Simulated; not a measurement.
Input and command of a calculation (plane waves; scalar-relativistic PAW potentials unless the input names others):

```yaml
crystal:
  lattice:
    - [3.1548630356, 0.0, 0.0]
    - [0.0, 4.4616497614, -0.0017186447]
    - [0.0, 2.2299109846, 2.3406805872]
  atoms:
    - { symbol: Hf, position: [0.5, 0.5, 0.0] }
    - { symbol: Os, position: [0.0, 0.0, 0.0] }
basis:
  ecutwfc: 500
kpoints:
  mp_grid: { grid: [11, 8, 14] }
hamiltonian:
  x: r2scan
scf:
  occupations: { method: gaussian, width: 0.1 }
  max_iter: 60
output:
  forces: true
  eigenvalues: true
  stress: true
```

```bash
dft run input.yaml --threads 4 --pin off --max-ram 10240MiB --backend cpu --events-out ev --progress --plain --runs-dir out
```

Will this input run?

The program refuses it, because of a misspelt key (the key hamiltonian.xc typed as x). With the key spelt rightly it is accepted.

Abridged log:
```
Error: YAML parse error: error: line 14 column 3: unknown field `x`, expected one of xc, dispersion, noncollinear_xc, pseudopotentials, hubbard, deformation_potential_offset, integrals
  --> <input>:14:3
   |
12 |   mp_grid: { grid: [11, 8, 14] }
13 | hamiltonian:
14 |   x: r2scan
   |   ^ unknown field `x`, expected one of xc, dispersion, noncollinear_xc, pseudopotentials, hubbard, deformation_potential_offset, integrals
15 | scf:
16 |   occupations: { method: gaussian, width: 0.1 }
   |
```